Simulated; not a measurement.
MgSe:

```
Se Mg
1.0
     0.00000    2.72550    2.72550
     2.72550    0.00000    2.72550
     2.72550    2.72550    0.00000
Se Mg
1 1
Direct
  0.50000 0.50000 0.50000
  0.00000 0.00000 0.00000
```

Base run:

* Program: an electronic-structure code
* Functional: HSE06
* Potentials or basis: all-electron PAW datasets made for the crystal
* Cutoff: 200 eV
* Density cutoff: 800 eV
* k mesh: 6 × 6 × 6
* Occupations: fermi-dirac, width 0.05 eV
* Spin: no spin polarisation

Its results: band gap on the k mesh 2.67 eV, indirect (least direct gap 3.61 eV).

**Question.** After a change of settings the same cell gave: band gap on the k mesh 1.82 eV, indirect (least direct gap 2.60 eV). Which change was it?
A. functional from HSE06 to PBE; cutoff from 200 eV to 160 eV; density cutoff from 800 eV to 640 eV
B. k mesh from 6 × 6 × 6 to 4 × 4 × 4
C. functional from HSE06 to PBE0; k mesh from 6 × 6 × 6 to 4 × 4 × 4
D. functional from HSE06 to PBE0

**Answer.** A.

HSE06 gives the wider gap, since exact exchange removes part of the self-interaction.

Not every run made on this cell is shown here.

Timing: 7 timed runs behind this (inputs of 2 atoms) took 0.93 to 66 s of wall time each (median 5.7 s), on 1 to 2 threads of various AMD EPYC and Arm Neoverse processors. The hosts were shared, and the program was a development build.
